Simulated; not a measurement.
A 3-atom cell of HgF₂ started from a crystallographic database, relaxed with r2SCAN+rVV10 in a plane-wave code. Space group Fm-3m (No. 225), cubic; a = 5.520 Å in the conventional setting, 14.02 Å³ an atom. Around Hg lie 8 F at 2.39 Å; around F lie 4 Hg at 2.39 Å.

The axes x, y and z are those of this cell:
```xyz
3
Lattice="0.0000 2.7601 2.7601 2.7601 0.0000 2.7601 2.7601 2.7601 0.0000" Properties=species:S:1:pos:R:3 pbc="T T T"
Hg    0.0000    0.0000    0.0000
F     1.3800    1.3800    1.3800
F     4.1401    4.1401    4.1401
```

Unstrained: The HSE06 gap is direct at Γ: 2.901 eV. Meshes: HSE06 6×6×6. Strains are changes of length per length, and xy shears are angles. After each strain the atoms were relaxed again with r2SCAN+rVV10 within the symmetry that the strain leaves, so tilts or polar shifts that break it weren't tested; points keep the names that they have in the unstrained zone. Calculated for a static, non-magnetic cell.

Problem. Apply uniaxial -1.3 % along x, other directions held. How far does the gap move, against the unstrained cell?

Solution. HSE06: the gap goes from 2.901 to 2.889 eV (-0.012 eV); with HSE06 the top three valence levels at Γ, degenerate before, become 2+1 from the top over 38 meV.

Problem. Estimate what biaxial -0.43 % in x and y, z held does to the gap.

Solution. HSE06: the gap goes from 2.901 to 2.894 eV (-0.007 eV); with HSE06 the top three valence levels at Γ, degenerate before, become 1+2 from the top over 12 meV.

Problem. Apply xy shear, engineering strain (angle) -5.04 %. How far does the gap move, against the unstrained cell?

Solution. HSE06: the gap goes from 2.901 to 2.800 eV (-0.101 eV); with HSE06 the top three valence levels at Γ, degenerate before, become 1+1+1 from the top over 237 meV.

Problem. Estimate what uniaxial -5.92 % along z, other directions held does to the gap.

Solution. HSE06: the gap goes from 2.901 to 2.829 eV (-0.072 eV); with HSE06 the top three valence levels at Γ, degenerate before, become 2+1 from the top over 193 meV.

Spin-orbit coupling is left out; in compounds of Pb, Bi, Tl or Hg it can lower a gap by up to about 1 eV, split its edges or invert the bands.

The meshes of the hybrids are coarse, so their gaps aren't converged to the digits shown.

The splittings at Γ are without spin-orbit coupling, which regroups them where it is of like size or larger.

Time and hardware: 5 timed runs behind this (HSE06 single point; inputs of 3 atoms) needed 22 to 32 s of wall time each (median 26 s), on 4 threads of Arm Neoverse V2. Launch command: `dft run input.yaml --threads 4 --pin off --max-ram 4608MiB --backend cpu --events-out ev --progress --plain --runs-dir out`. The hosts were shared with other jobs. The program was a development build.
